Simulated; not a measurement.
NaNiO2:

```
Ni Na O
1.0
     1.47259    0.85020    5.17285
    -1.47259    0.85020    5.17285
     0.00000   -1.70040    5.17285
Ni Na O
1 1 2
Direct
  0.00000 0.00000 0.00000
  0.50000 0.50000 0.50000
  0.73103 0.73103 0.73103
  0.26897 0.26897 0.26897
```

Measurements of this composition are mostly on another form, of space group No. 12.

Program: an electronic-structure code. Alike in all runs: task projected density of states; potentials or basis built-in PAW; spin collinear, ferromagnetic start; cell as given; k mesh 10 × 10 × 10; cutoff (eV) 420; smearing fermi-dirac 0.05 eV.

Q: Order these runs on this cell by their pressure, lowest first.
A. level PBEsol+U; U Ni d U = 6 eV; hubbard projectors ortho-atomic (the default); double counting fll (the default)
B. level PBEsol+U; U Ni d U = 8 eV; hubbard projectors ortho-atomic (the default); double counting fll (the default)
C. level PBEsol
D. level PBEsol+U; U Ni d U = 3 eV; hubbard projectors ortho-atomic (the default); double counting fll (the default)
E. level PBEsol+U; U Ni d U = 5 eV; hubbard projectors ortho-atomic (the default); double counting fll (the default)

A: C (-1.2 GPa), D (0.5 GPa), E (3.0 GPa), A (4.6 GPa), B (8.0 GPa).

Caveats: a cell with one magnetic atom can't hold antiferromagnetic order, which such compounds often take; the PAW data sets come from PBE, with cores solved anew for the run's functional, which leaves a small shift of forces and pressure; the density of states is complete only up to the lowest level of the last band computed; the magnetic or orbital state may not be the lowest (some runs); semilocal functionals often make such compounds metallic where correlation or magnetic order opens a gap, which also shifts bond lengths (some runs).

Run times: 5 timed runs behind this (inputs of 4 atoms) needed 45 s to 8.1 min of wall time each (median 54 s), on 2 threads of Arm Neoverse N1. Launch command: `dft run input.yaml --threads 2 --pin off --max-ram 5632MiB --backend cpu --events-out ev --progress --plain --runs-dir out`. The hosts were shared with other jobs. The program was a development build.
